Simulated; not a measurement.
Time against size: PBE, supercells of SiO2, on Neoverse N1 cores, threads left to the program

The runs below are of the program on an Arm Neoverse N1 node (56 of its 64 cores, memory capped at 64 GiB), one at a time and with no other job on the machine; times are wall-clock times from launch to exit. Times and memory are rounded to two significant figures, and ratios are formed from the unrounded values. A row is a single run, so small differences between rows aren't established. Precision is the program's default, which can work at lower precision in parts of a run.

The smallest member is SiO2 (I-42d), atoms displaced at random by about 0.04 Å along each cell vector. Its input:

```yaml
crystal:
  lattice:
    - [-2.477290, 2.477290, 3.655671]
    - [2.477290, -2.477290, 3.655671]
    - [2.477290, 2.477290, -3.655671]
  atoms:
    - { symbol: Si, position: [0.018471, -0.005236, 0.003119] }
    - { symbol: Si, position: [0.751157, 0.256598, 0.488924] }
    - { symbol: O, position: [0.371723, 0.215850, 0.338297] }
    - { symbol: O, position: [0.965120, 0.620952, 0.844520] }
    - { symbol: O, position: [0.771051, 0.128334, 0.148889] }
    - { symbol: O, position: [0.849738, 0.037620, 0.650118] }
kpoints:
  mp_grid: { grid: [1, 1, 1] }
hamiltonian:
  xc: pbe
  pseudopotentials: { paw: { folder: soft_1 } }
scf:
  occupations: { method: fixed }
output: { forces: true }
```

The program chose a cutoff of 420 eV. The folder soft_1 holds one of the program's own sets of PAW files, generated with PBE and used with every functional where the input names it.

Command, without the flags for output files and display:

```bash
taskset -c 8-63 dft run input.yaml --backend cpu --max-ram 64GiB
```

```
atoms  electrons  k mesh  k points  plane waves  dense FFT grid  bands at the start  SCF iterations  threads  wall time  SCF clock  outside it  host memory (GiB)          remarks
    6         32   1×1×1         1         1769        36×36×36                  22               9       22     0.34 s     0.19 s      0.15 s               0.34      bands 22→20
   12         64   1×1×1         1         3525        36×36×72                  44               9       44     0.47 s     0.29 s      0.18 s               0.43      bands 44→37
   24        128   1×1×1         1         7017        72×36×72                  88              10       56     0.75 s     0.53 s      0.22 s               0.62      bands 88→78
   72        384   1×1×1         1        21013       72×72×108                 264              10       56      2.3 s      1.8 s      0.52 s                1.6    bands 264→248
  108        576   1×1×1         1        31547      108×72×108                 396              10       56      4.5 s      3.8 s      0.72 s                2.6    bands 396→376
  216       1152   1×1×1         1        63153     108×108×144                 792              11       56       17 s       15 s       2.0 s                6.1    bands 792→760
  384       2048   1×1×1         1       112125     144×144×144                1408              11       56       63 s       55 s       7.8 s                 14  bands 1408→1358
```

The SCF clock is the program's own. It runs from the start of the first SCF loop to the final result and holds forces, stress, later SCFs and response steps. Outside it lie start-up, exit and the set-up ahead of the first loop, which depends on the cell and the method.

Runs at Γ alone can use real arithmetic, which is cheaper than at other k points.

«bands a→b»: once the levels showed a gap the program dropped high empty bands and went on with b of the a at the start.

One k point is too coarse a mesh for the properties of small cells; the series shows cost alone.

The threads change along the series too.

Of the smallest member's 0.34 s, 0.15 s lies outside the SCF clock, so the wall time grows less with size than the clocked work: from 6 to 384 atoms the wall time changes by a factor of 190, and the time on the SCF clock by 300. The smallest member has under 2 s on the SCF clock, so these factors are rough.

From 72 to 384 atoms the time on the SCF clock grows as N^2.0: a straight line in log t against log N through the 4 rows with 72, 108, 216, 384 atoms, which misses none by more than 8 %. This is a local slope, which needn't hold at other sizes, and it lies below the formal N^3 of the method.

Task: How long does the member with 480 atoms take (1×1×1 mesh, 1 k point, 140245 plane waves, 1760 bands)?

Result: 110 s, in 11 SCF iterations, with 20 GiB of host memory. Of the wall time 93 s is on the SCF clock and 14 s outside. Remarks: bands 1760→1699. For the SCF clock (93 s) the power law gives 82 s, under by 12 %.
